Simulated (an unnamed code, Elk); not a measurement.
NbRh: Kohn–Sham core eigenvalues

```xyz
4
Lattice="4.5100 0.0000 0.0000 0.0000 2.8130 0.0000 0.0000 0.0000 4.8080" Properties=species:S:1:pos:R:3 pbc="T T T"
Nb    1.1275    0.0000    0.8751
Nb    3.3825    0.0000    3.9329
Rh    1.1275    1.4065    3.2310
Rh    3.3825    1.4065    1.5770
```

Atoms are numbered in the order listed.

The conventional cell has a = 4.510 Å, b = 2.813 Å, c = 4.808 Å, α = 90.00°, β = 90.00°, γ = 90.00°. Nb (atom 1) has 8 Rh at 2.74 to 2.83 Å and 4 Nb at 2.81 to 2.85 Å as nearest neighbours. Around Rh (atom 3) lie 8 Nb at 2.74 to 2.83 Å and 4 Rh at 2.80 to 2.81 Å.

The geometry is COD entry 1522782, unchecked; take it as a test cell.

Level of theory: DFT, PBE, all-electron APW+lo, Dirac cores, scalar-relativistic bands in Elk 11.2.3 with local patches.

Settings: a Γ-centred 7×10×6 k mesh, Fermi–Dirac smearing of 0.0816 eV, R·Kmax = 8 on the mean sphere radius, lmax = 10, no spin polarisation; the unnamed code's LAPW agrees with Elk's plain run of this crystal in finding no gap (where the two part, Elk's levels and gaps are left out).

Levels are Kohn–Sham eigenvalues in eV below the Fermi level. Cores are solved by the Dirac equation on point nuclei, without Breit or QED terms; the bands are scalar-relativistic. These are initial-state values: measured binding energies are usually larger (except deep s levels of the heaviest atoms), while splittings and shifts carry over better.

Nb1 (sphere radius 2.39 bohr, 38.71 e inside): 1s 18796.4, 2s 2625.7, 2p1/2 2409.3, 2p3/2 2313.5, 3s 435.14, 3p1/2 353.67, 3p3/2 338.15, 3d3/2 194.35, 3d5/2 191.46

**Question.** List the core levels of Rh3.

**Answer.** 1s 23022.9, 2s 3334.0, 2p1/2 3086.5, 2p3/2 2941.9, 3s 592.71, 3p1/2 495.87, 3p3/2 470.98, 3d3/2 299.60, 3d5/2 294.69.

**Question.** What are the spin–orbit splittings of the core shells of Nb1?

**Answer.** 2p 95.8 eV, 3p 15.5 eV, 3d 2.9 eV.

Wall time with 4 atoms in the input: unnamed code, 2.7 min, on one thread (processor not recorded). The unnamed code was a development build.
